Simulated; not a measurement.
The system is YbZn.

```xyz
2
Lattice="3.6118 0.0000 0.0000 0.0000 3.6118 0.0000 0.0000 0.0000 3.6118" Properties=species:S:1:pos:R:3 pbc="T T T"
Yb    0.0000    0.0000    0.0000
Zn    1.8059    1.8059    1.8059
```

The cell comes from a database or a generator and needn't be the stable form of this composition.

```yaml
Program: an electronic-structure code
Task: single point
Functional: PBE
Potentials_or_basis: built-in PAW
Cutoff: "420 eV (not typed: the program's choice for these potentials)"
k_mesh: 7 × 7 × 7
Occupations: fermi-dirac, width 0.05 eV
Spin: collinear spin, ferromagnetic start
Starting_moments: "[1.0, 0.0] μB"
```

On this cell: pressure -0.5 GPa; largest force zero by symmetry; net moment 0.00 μB per cell; band gap on the k mesh none (metal or under the smearing width).

The same run follows on a disturbed copy (atoms moved at random, drawn with an rms of 0.05 Å):

```
Yb Zn
1.0
     3.61177    0.00000    0.00000
     0.00000    3.61177    0.00000
     0.00000    0.00000    3.61177
Yb Zn
1 1
Direct
  0.00283 0.01043 0.00294
  0.48033 0.48867 0.51841
```

Question: What changes?

Answer: The energy (extrapolated to zero smearing) moves by +10.4 meV/atom; pressure -0.3 GPa; largest force 0.336 eV/Å; net moment 0.00 μB per cell; band gap on the k mesh none (metal or under the smearing width).

Forces in eV/Å, atoms in the order of the input:
```
Yb  -0.216 -0.209  0.150
Zn   0.216  0.209 -0.150
```

Stress tensor (GPa, compression positive):
```
-0.36  0.20 -0.14
 0.20 -0.36 -0.14
-0.14 -0.14 -0.32
```

Caveats: spin-orbit coupling is left out, which moves the levels of the heavy elements; without U or exact exchange the f levels are misplaced, which can shift volumes; the starting moments weren't kept.

Cost: of two timed runs behind this (PBE single point; inputs of 2 atoms), the shorter took 2.4 s of wall time and the longer 33 s, on 2 threads of Arm Neoverse V2. Launch command: `dft run input.yaml --threads 2 --pin off --max-ram 5120MiB --backend cpu --events-out ev --progress --plain --runs-dir out`. The hosts were shared with other jobs. The program was a development build.
